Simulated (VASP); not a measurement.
# MgTi under changes of volume

One of the cells (19.458 Å³/atom); the others are scaled copies at fixed shape and fractional positions:

```
CELL_PARAMETERS angstrom
2.91351 0.00000 0.00000
-1.45676 2.52317 0.00000
0.00000 0.00000 5.29375
ATOMIC_POSITIONS crystal
Ti 0.66667 0.33333 0.50000
Mg 0.00000 0.00000 0.00000
```

The cell comes from a database or a generator and needn't be the stable form of this composition.

- Program: VASP 6.6.1
- Functional: PBE
- Potentials or basis: VASP PAW PBE potentials, release 64 (Ti_sv, Mg)
- Cutoff: 520 eV
- k mesh: 11 × 11 × 5
- Occupations: fermi-dirac, width 0.05 eV
- Spin: no spin polarisation

```csv
volume (Å³/atom),energy over the lowest point (meV/atom),pressure (GPa)
17.932,16.61,5.0
18.313,6.89,3.3
18.695,1.12,1.7
19.458,0.00,-1.0
19.839,?,?
20.221,10.76,-3.3
```

**Question.** What does the run at 19.839 Å³/atom give?

**Answer.** Energy over the lowest point 4.04 meV/atom; pressure -2.2 GPa.

Worked out: A Birch-Murnaghan fit of order 3 (a polynomial in V^(-2/3)) to the other rows has its minimum at 19.14 Å³/atom with B0 = V·E''(V) = 68 GPa and B' = 3.8 at fixed shape and positions, which overstates the stiffness. It gives 4.03 meV/atom at 19.839 Å³/atom, against the run's 4.04, and -dE/dV = -2.3 GPa, against -2.2.

Energies are extrapolated to zero smearing.

Run times: 6 timed runs behind this (PBE equation of state; inputs of 2 atoms) needed 50 to 56 s of wall time each (median 51 s), on one MPI rank of AMD EPYC 7571. Launch command: `mpirun -np 1 vasp_std > vasp.out`. The hosts were shared with other jobs.
